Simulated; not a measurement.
# How much do the gradients of SrPd₃O₄ depend on the method?

Cell: a computed structure from the Materials Project (it need not be an observed phase), taken as it stands.

Space group Pm-3n (No. 223); a = 5.8497 Å.

```csv
site,Wyckoff,site symmetry,x,y,z
Sr,2a,m-3.,0.5000,0.5000,0.5000
Pd,6c,-4m.2,0.7500,0.0000,0.5000
O,8e,.32,0.7500,0.2500,0.2500
```

One atom of each set is listed.

First run. All values are calculated (DFT, PBE, plane waves and PAW, scalar-relativistic, 420 eV cutoff, Γ-centred 6×6×6 k-points, Fermi–Dirac smearing 0.05 eV), not measured.

| site | V_zz (10²¹ V/m²) | η |
| --- | --- | --- |
| Pd | -8.40 | 0.00 |
| O | -14.17 | 0.00 |

Second run. The same atoms and settings, except that the functional is r2SCAN and the cutoff is 500 eV.

**Question.** What does the second run give?

**Answer.** 

```csv
site,V_zz,η,change of V_zz
Pd,-9.70,0.00,-1.30
O,-14.44,0.00,-0.27
```

The largest change of V_zz is on Pd, from -8.40 to -9.70. In per cent, |V_zz| changes by +15 on Pd, +2 on O (all sites that start above 2). Sites without a gradient aren't listed.

The run finds no gap above 0.1 eV (a metal, or nearly one), so the gradients can move by 10 % or more with the k-mesh. Without spin–orbit coupling (the program notes it for Pd) the gradients can shift by some per cent, and by up to a factor of two, as the program warns. With these PAW files V_zz is typically within 2 to 3 % of all-electron values, but misses above 10 % occur on Pd. Semilocal functionals make gaps too small and can close them, so the real compound need not be a metal.

Of two timed runs behind this (inputs of 16 atoms), the shorter took 20 s of wall time and the longer 39 s, on one thread of Intel Xeon 6975P-C (Granite Rapids). Launch command: `dft run input.yaml --threads 1 --pin off --max-ram 2560MiB --backend cpu --events-out ev --progress --plain --runs-dir out`. The hosts were shared, and the program was a development build.
